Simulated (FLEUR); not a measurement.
# TaTi (Cmmm) in FLEUR: notebook

The runs below take TaTi through single point, with PBEsol.

Everything below comes from runs of FLEUR MaX-R8.1 (later development tree). Logs are shortened: lines on timing, memory, paths and dates and some standing lists are left out, and cuts for length are marked.

### Step 1. The crystal as given

The structure is orthorhombic, space group Cmmm (No. 65). Conventional cell: a = 3.094 Å, b = 4.353 Å, c = 4.437 Å, α = 90.00°, β = 90.00°, γ = 90.00°. Around Ta (site symmetry mmm) lie 4 Ta at 2.67 Å and 4 Ti at 2.70 Å. Around Ti (site symmetry mmm) lie 4 Ti at 2.67 Å and 4 Ta at 2.70 Å.

The cell comes from a database or a generator and needn't be the stable form of this composition.

### Step 2. Single point, PBEsol

inp.xml

```xml
<?xml version="1.0" encoding="UTF-8" standalone="no"?>
<fleurInput fleurInputVersion="0.39">
   <comment>
      TaTi                                                                                                
   </comment>
   <calculationSetup>
      <cutoffs Kmax="4.32" Gmax="13.4" GmaxXC="13.4" numbands="0"/>
      <scfLoop itmax="60" minDistance="0.00001" maxIterBroyd="15" imix="Anderson" alpha="0.05" precondParam="0.0" spinf="2.0" sdNocoIR="T"/>
      <coreElectrons ctail="T" frcor="F" kcrel="0" coretail_lmax="0"/>
      <xcFunctional name="PBEs" relativisticCorrections="F"/>
      <magnetism jspins="1"/>
      <soc l_soc="F" theta="0.0" phi="0.0" spav="F"/>
      <expertModes spex="0" secvar="F"/>
      <geometryOptimization l_f="F" forcealpha="1.0" forcemix="BFGS" epsdisp="0.00001" epsforce="0.00001"/>
      <ldaU l_linMix="F" mixParam="0.05" spinf="1.0"/>
   </calculationSetup>
   <cell>
      <bzIntegration valenceElectrons="39.0" mode="hist" fermiSmearingEnergy="0.00183747">
         <kPointListSelection listName="default-1"/>
         <!-- k-points included here -->
         <xi:include xmlns:xi="http://www.w3.org/2001/XInclude" href="kpts.xml"> </xi:include>
      </bzIntegration>
      <!-- symmetry operations included here -->
      <xi:include xmlns:xi="http://www.w3.org/2001/XInclude" href="sym.xml"> </xi:include>
      <bulkLattice scale="1.0">
         <bravaisMatrix>
            <row-1>    2.9229740629598564    -4.1126899791405647     0.0000000000000000</row-1>
            <row-2>    2.9229740629598564     4.1126899791405647     0.0000000000000000</row-2>
            <row-3>    0.0000000000000000     0.0000000000000000     8.3849535380933684</row-3>
         </bravaisMatrix>
      </bulkLattice>
   </cell>
   <atomSpecies>
      <species name="Tantalum (Ta)" element="Ta" atomicNumber="73">
         <mtSphere radius="2.27" gridPoints="773" logIncrement="0.017"/>
         <atomicCutoffs lmax="9" lnonsphr="9"/>
         <electronConfig flipSpins="F">
            <coreConfig>(1s1/2) (2s1/2) (2p1/2) (2p3/2) (3s1/2) (3p1/2) (3p3/2) (4s1/2) (3d3/2) (3d5/2) (4p1/2) (4p3/2) (4d3/2) (4d5/2)</coreConfig>
            <valenceConfig>(5s1/2) (5p1/2) (5p3/2) (6s1/2) (4f5/2) (4f7/2) (5d3/2) (5d5/2)</valenceConfig>
            <stateOccupation state="(5d3/2)" spinUp="0.600000" spinDown="0.600000"/>
            <stateOccupation state="(5d5/2)" spinUp="0.900000" spinDown="0.900000"/>
         </electronConfig>
         <energyParameters s="6" p="6" d="5" f="4"/>
         <lo type="SCLO" l="0" n="5" eDeriv="0"/>
         <lo type="SCLO" l="1" n="5" eDeriv="0"/>
         <lo type="SCLO" l="2" n="5" eDeriv="2"/>
         <lo type="SCLO" l="3" n="4" eDeriv="2"/>
      </species>
      <species name="Titanium (Ti)" element="Ti" atomicNumber="22">
         <mtSphere radius="2.27" gridPoints="773" logIncrement="0.016"/>
         <atomicCutoffs lmax="9" lnonsphr="9"/>
         <electronConfig flipSpins="F">
            <coreConfig>(1s1/2) (2s1/2) (2p1/2) (2p3/2)</coreConfig>
            <valenceConfig>(3s1/2) (3p1/2) (3p3/2) (4s1/2) (3d3/2) (3d5/2)</valenceConfig>
            <stateOccupation state="(3d3/2)" spinUp="0.400000" spinDown="0.400000"/>
            <stateOccupation state="(3d5/2)" spinUp="0.600000" spinDown="0.600000"/>
         </electronConfig>
         <energyParameters s="4" p="4" d="3" f="4"/>
         <lo type="SCLO" l="0" n="3" eDeriv="0"/>
         <lo type="SCLO" l="1" n="3" eDeriv="0"/>
         <lo type="SCLO" l="1" n="3" eDeriv="1"/>
         <lo type="SCLO" l="2" n="3" eDeriv="2"/>
         <lo type="SCLO" l="3" n="4" eDeriv="2"/>
      </species>
   </atomSpecies>
   <atomGroups>
      <atomGroup species="Tantalum (Ta)">
         <relPos label="                   1">.0000000000 .0000000000 .0000000000</relPos>
         <force calculate="T" relaxXYZ="TTT"/>
      </atomGroup>
      <atomGroup species="Titanium (Ti)">
         <relPos label="                   2">1.000/2.000 1.000/2.000 1.000/2.000</relPos>
         <force calculate="T" relaxXYZ="TTT"/>
      </atomGroup>
   </atomGroups>
   <output dos="F" band="F" slice="F">
      <checks vchk="F" cdinf="F"/>
      <bandDOS minEnergy="-.5*Htr" maxEnergy="0.5*Htr" sigma="0.015" storeEVData="T"/>
      <vacuumDOS vacdos="F" integ="F" star="F" nstars="0" locx1="0.0" locy1="0.0" locx2="0.0" locy2="0.0" nstm="0" tworkf="0.0"/>
      <unfoldingBand unfoldBand="F" supercellX="1" supercellY="1" supercellZ="1"/>
      <plotting iplot="0" polar="F">
         <plot TwoD="T" vec1="  1.0  0.0  0.0" vec2="  0.0  1.0  0.0" vec3="  0.0  0.0  1.0" zero="  0.0  0.0  0.0" file="plot"/>
      </plotting>
      <chargeDensitySlicing numkpt="0" minEigenval="0.0" maxEigenval="0.0" nnne="0" pallst="F"/>
      <specialOutput eonly="F"/>
      <moessbauerParams electricFieldGradient="T" isomerShift="T" coreHyperfine="T" valenceHyperfine="T"/>
      <magneticCircularDichroism mcd="F" energyLo="-10.0" energyUp="0.0"/>
   </output>
  <!-- We include the file relax.xml here to enable relaxations (see documentation) -->
  <xi:include xmlns:xi="http://www.w3.org/2001/XInclude" href="relax.xml"> <xi:fallback/> </xi:include>
</fleurInput>
```

crystal.txt

```
TaTi
&input cartesian=F /
1.5467712622  -2.1763418125  0.0000000000
1.5467712622  2.1763418125  0.0000000000
0.0000000000  0.0000000000  4.4371263269
1.8897261246
1.0 1.0 1.0

2
73 0.0000000000  0.0000000000  0.0000000000
22 0.5000000000  0.5000000000  0.5000000000

&kpt div1=10 div2=10 div3=6 gamma=T /
```

Potentials or basis: all-electron, FLAPW.

Command:

```console
$ inpgen -f crystal.txt -profile fastHighL
$ # inp.xml edited to the form shown
$ fleur_MPI
```

Log:

```text
Welcome to FLEUR        (www.flapw.de)
      MaX-Release 8.1          (www.max-centre.eu)

 ========== k-point set info ==========
 Selected k-point list: default-1
 k-point list type: mesh
 10 x 10 x 6
 Number of k points: 124

 ------------Calculation Setup---------------------------
 Number of MPI-tasks      :            1
 Number of PE/node        :            1
 Number of OMP-threads    :            1
 Most efficient MPI parallelization for:
           1           2           4          31          62         124
 Additional eigenvalue parallelization possible
 Number of basis functions:          358
 Approximate size of matrices (H+S) per k-point:         0.002 GB
 --------------------------------------------------------
 Iteration:     1   Distance:      11.44174033 me/bohr^3
 Iteration:     2   Distance:      10.22463909 me/bohr^3
 Iteration:     3   Distance:       5.22984188 me/bohr^3
 Iteration:     4   Distance:       4.05090547 me/bohr^3
 Iteration:     5   Distance:       3.73613690 me/bohr^3
 Iteration:     6   Distance:       1.31805487 me/bohr^3
 Iteration:     7   Distance:       0.38029852 me/bohr^3
 Iteration:     8   Distance:       0.23047736 me/bohr^3
 Iteration:     9   Distance:       0.04739730 me/bohr^3
 Iteration:    10   Distance:       0.04796611 me/bohr^3
 Iteration:    11   Distance:       0.00671731 me/bohr^3
 Iteration:    12   Distance:       0.00490743 me/bohr^3
 Iteration:    13   Distance:       0.00078445 me/bohr^3
 Iteration:    14   Distance:       0.00034908 me/bohr^3
 Iteration:    15   Distance:       0.00010417 me/bohr^3
 Iteration:    16   Distance:       0.00009600 me/bohr^3
 Iteration:    17   Distance:       0.00004449 me/bohr^3
 Iteration:    18   Distance:       0.00002626 me/bohr^3
 Iteration:    19   Distance:       0.00000771 me/bohr^3

 ********************************************************************
 Run finished successfully
 Stop message:
   all done
 ********************************************************************
```

Wall time 63 s (1 thread of AMD EPYC 9R45 (Zen 5), shared host); peak memory 0.08 GiB.

What came out:

- Free energy: -448289.4797 eV
- Band gap on the k mesh: none (metal or under the smearing width)
- Valence electrons inside the program's atomic spheres: Ta 24.38; Ti 10.33 (radii Ta 2.27, Ti 2.27 bohr)

Core levels (eV from the Fermi level):
```csv
atom,levels
1 Ta,"1s1/2 -67248.6, 2s1/2 -11541.5, 2p1/2 -11029.9, 2p3/2 -9760.3, 3s1/2 -2638.8, 3p1/2 -2411.5, 3p3/2 -2138.3, 4s1/2 -532.7, 3d3/2 -1754.6, 3d5/2 -1695.1, 4p1/2 -439.0, 4p3/2 -376.0, 4d3/2 -222.2, 4d5/2 -210.6"
2 Ti,"1s1/2 -4855.2, 2s1/2 -529.3, 2p1/2 -440.9, 2p3/2 -435.1"
```

Spin-orbit coupling is left out, which matters for the levels of Ta.

### Step 3. Single point, PBEsol

This run uses another cell than the first one, of 14.06 Å³/atom, 0.941 times its volume.

Edit inp.xml of step 2 so:

```diff
@@ -26,5 +26,5 @@
          <bravaisMatrix>
-            <row-1>    2.9229740629598564    -4.1126899791405647     0.0000000000000000</row-1>
-            <row-2>    2.9229740629598564     4.1126899791405647     0.0000000000000000</row-2>
-            <row-3>    0.0000000000000000     0.0000000000000000     8.3849535380933684</row-3>
+            <row-1>    2.8644988271371066    -4.0304140124089072     0.0000000000000000</row-1>
+            <row-2>    2.8644988271371066     4.0304140124089072     0.0000000000000000</row-2>
+            <row-3>    0.0000000000000000     0.0000000000000000     8.2172092729022879</row-3>
          </bravaisMatrix>
@@ -34,3 +34,3 @@
       <species name="Tantalum (Ta)" element="Ta" atomicNumber="73">
-         <mtSphere radius="2.27" gridPoints="773" logIncrement="0.017"/>
+         <mtSphere radius="2.27" gridPoints="757" logIncrement="0.017"/>
          <atomicCutoffs lmax="9" lnonsphr="9"/>
@@ -49,3 +49,3 @@
       <species name="Titanium (Ti)" element="Ti" atomicNumber="22">
-         <mtSphere radius="2.27" gridPoints="773" logIncrement="0.016"/>
+         <mtSphere radius="2.27" gridPoints="757" logIncrement="0.016"/>
          <atomicCutoffs lmax="9" lnonsphr="9"/>
```

crystal.txt

```
TaTi
&input cartesian=F /
1.5158275000  -2.1328032459  0.0000000000
1.5158275000  2.1328032459  0.0000000000
0.0000000000  0.0000000000  4.3483598845
1.8897261246
1.0 1.0 1.0

2
73 0.0000000000  0.0000000000  0.0000000000
22 0.5000000000  0.5000000000  0.5000000000

&kpt div1=10 div2=10 div3=6 gamma=T /
```

Potentials or basis: all-electron, FLAPW.

Command:

```console
$ inpgen -f crystal.txt -profile fastHighL
$ # inp.xml edited to the form shown
$ fleur_MPI
```

Log:

```text
Welcome to FLEUR        (www.flapw.de)
      MaX-Release 8.1          (www.max-centre.eu)

 ========== k-point set info ==========
 Selected k-point list: default-1
 k-point list type: mesh
 10 x 10 x 6
 Number of k points: 124

 ------------Calculation Setup---------------------------
 Number of MPI-tasks      :            1
 Number of PE/node        :            1
 Number of OMP-threads    :            1
 Most efficient MPI parallelization for:
           1           2           4          31          62         124
 Additional eigenvalue parallelization possible
 Number of basis functions:          338
 Approximate size of matrices (H+S) per k-point:         0.002 GB
 --------------------------------------------------------
 Iteration:     1   Distance:      10.84923083 me/bohr^3
 Iteration:     2   Distance:       9.56349905 me/bohr^3
 Iteration:     3   Distance:       4.74119314 me/bohr^3
 Iteration:     4   Distance:       3.75936169 me/bohr^3
 Iteration:     5   Distance:       3.36994525 me/bohr^3
 Iteration:     6   Distance:       1.13620168 me/bohr^3
 Iteration:     7   Distance:       0.39549755 me/bohr^3
 Iteration:     8   Distance:       0.15974082 me/bohr^3
 Iteration:     9   Distance:       0.03373177 me/bohr^3
 Iteration:    10   Distance:       0.03259559 me/bohr^3
 Iteration:    11   Distance:       0.00460167 me/bohr^3
 Iteration:    12   Distance:       0.00161470 me/bohr^3
 Iteration:    13   Distance:       0.00082506 me/bohr^3
 Iteration:    14   Distance:       0.00007879 me/bohr^3
 Iteration:    15   Distance:       0.00004876 me/bohr^3
 Iteration:    16   Distance:       0.00004105 me/bohr^3
 Iteration:    17   Distance:       0.00002766 me/bohr^3
 Iteration:    18   Distance:       0.00001803 me/bohr^3
 Iteration:    19   Distance:       0.00000362 me/bohr^3

 ********************************************************************
 Run finished successfully
 Stop message:
   all done
 ********************************************************************
```

It took 58 s on 1 thread of AMD EPYC 9R45 (Zen 5), shared host; peak memory 0.08 GiB.

What came out:

```
Free energy                                           : -448289.1105 eV
Band gap on the k mesh                                : none (metal or under the smearing width)
Valence electrons inside the program's atomic spheres : Ta 24.49; Ti 10.44 (radii Ta 2.27, Ti 2.27 bohr)
```

Levels at points of the mesh, in eV from the Fermi level:
```csv
k point,band 15,band 16,band 17,band 18,band 19,band 20,band 21,band 22,band 23,band 24
"(0.00, 0.00, 0.00)",-18.15,-7.67,-4.31,-1.74,0.81,0.87,1.09,2.32,3.47,3.57
"(0.00, 0.00, 0.50)",-18.16,-6.18,-3.99,-1.18,-0.40,0.00,0.38,3.00,3.08,3.52
"(0.00, 0.50, 0.00)",-18.19,-3.79,-2.27,-1.81,-0.79,-0.78,0.29,3.16,4.07,4.71
"(0.00, 0.50, 0.50)",-18.19,-4.59,-4.37,-1.86,-1.08,2.15,2.92,3.53,3.83,5.00
"(0.50, 0.50, 0.00)",-18.19,-5.08,-4.28,-3.59,-1.42,2.59,3.77,4.58,5.38,6.39
"(0.50, 0.50, 0.50)",-18.19,-4.28,-2.73,-2.17,-1.22,1.28,1.40,2.09,2.52,5.40
```

Core levels (eV from the Fermi level):
| atom | levels |
| --- | --- |
| 1 Ta | 1s1/2 -67248.5, 2s1/2 -11541.4, 2p1/2 -11029.8, 2p3/2 -9760.2, 3s1/2 -2638.7, 3p1/2 -2411.4, 3p3/2 -2138.1, 4s1/2 -532.6, 3d3/2 -1754.5, 3d5/2 -1695.0, 4p1/2 -438.9, 4p3/2 -375.9, 4d3/2 -222.1, 4d5/2 -210.5 |
| 2 Ti | 1s1/2 -4855.0, 2s1/2 -529.1, 2p1/2 -440.6, 2p3/2 -434.9 |

Spin-orbit coupling is left out, which matters for the levels of Ta.
